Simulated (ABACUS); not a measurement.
## Ni3Sn: equation of state with PBE

The system is Ni3Sn.

```
CELL_PARAMETERS angstrom
0.00000 2.99000 2.99000
2.99000 0.00000 2.99000
2.99000 2.99000 0.00000
ATOMIC_POSITIONS crystal
Sn 0.00000 0.00000 0.00000
Ni 0.75000 0.75000 0.75000
Ni 0.25000 0.25000 0.25000
Ni 0.50000 0.50000 0.50000
```

```
Program                                       : ABACUS 3.10.1
Task                                          : equation of state
Functional                                    : PBE
Potentials or basis                           : PseudoDojo NC SR 0.4.1 PBE standard
Cutoff                                        : 1333 eV
Density cutoff                                : 5333 eV
Basis                                         : plane waves
k mesh                                        : 8 × 8 × 8
Occupations                                   : fermi-dirac, width 0.05 eV
Spin                                          : collinear spin, ferromagnetic start
Starting moments                              : [0.0, 1.0, 1.0, 1.0] μB
Radial cutoff of the potentials (pseudo_rcut) : 10 bohr
SCF threshold on the density                  : 1e-08
Max SCF steps                                 : 100
Eigensolver                                   : dav
Mixing                                        : broyden
Mixing share                                  : 0.4
Symmetry key                                  : 1
```

```json
{
 "Equilibrium volume": "13.13 Å³/atom",
 "Bulk modulus": "162 GPa",
 "Pressure derivative of the bulk modulus": "4.9"
}
```

Energy against volume, from the lowest point:
```
volume (Å³/atom)  energy (meV/atom)
          12.564              13.60
          12.831               3.65
          13.098               0.00
          13.365               1.94
          13.633               8.85
          13.900              20.14
          14.167              35.32
```

All runs of the series together: 7.2 min on 4 threads of AMD EPYC 9R14 (Zen 4), on a shared host.
